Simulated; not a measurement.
Debugging a calculation of AlNi2

The input below was meant for crystalline AlNi2, with PBEsol, plane waves and PAW.

```yaml
crystal:
  lattice:
    - [3.9740030242, 0.0, 0.0]
    - [-1.9870015121, 3.4415875737, 0.0]
    - [0.0, 0.0, 4.90425882]
  atoms:
    - { symbol: Al, position: [0.3333333333, 0.6666666667, 0.18987406] }
    - { symbol: Al, position: [0.6666666667, 0.3333333333, 0.81012594] }
    - { symbol: Ni, position: [0.3333333333, 0.6666666667, 0.68511004] }
    - { symbol: Ni, position: [0.6666666667, 0.3333333333, 0.31488996] }
    - { symbol: Ni, position: [0.0, 0.0, 0.5] }
    - { symbol: Ni, position: [0.0, 0.0, 0.0] }
basis:
  ecutwfc: 420
kpoints:
  mp_grid: { grid: [12, 12, 8] }
hamiltonian:
  xc: pbesol
scf:
  occupations: { method: gaussian, width: 0.1 }
output:
  forces: true
  stress: true
  eigenvalues: true
magnetization:
  spin_orbit: true
```

Command:

```bash
dft run input.yaml --threads 1 --pin off --max-ram 2560MiB --backend cpu --events-out ev --progress --plain --runs-dir out
```

Output, shortened:

```text
Error: inconsistent input (magnetization.spin_orbit, magnetization.noncollinear): true requires noncollinear: true — spin–orbit coupling acts on 2-spinor wavefunctions; set both flags
```

Question: What is the cause?
A. An unconverged density accepted at the iteration limit
B. Spin-orbit coupling without non-collinear spin
C. A Hubbard U on a species that isn't in the cell
D. A cutoff far under the potentials' need
E. No empty bands beside a smearing

Answer: B. The coupling acts on two-component spinors. The cure is the spin-orbit key removed, as no coupling was intended (to keep it, non-collinear spin must be switched on).

Fix:

```diff
-magnetization:
-  spin_orbit: true
```

Result of the mended run: a pressure of 0.11 GPa, a largest force of 0.059 eV/Å, no gap.

The mended run took 47 s on 1 thread of Arm Neoverse N1, with other jobs on the host, peak memory 0.52 GiB.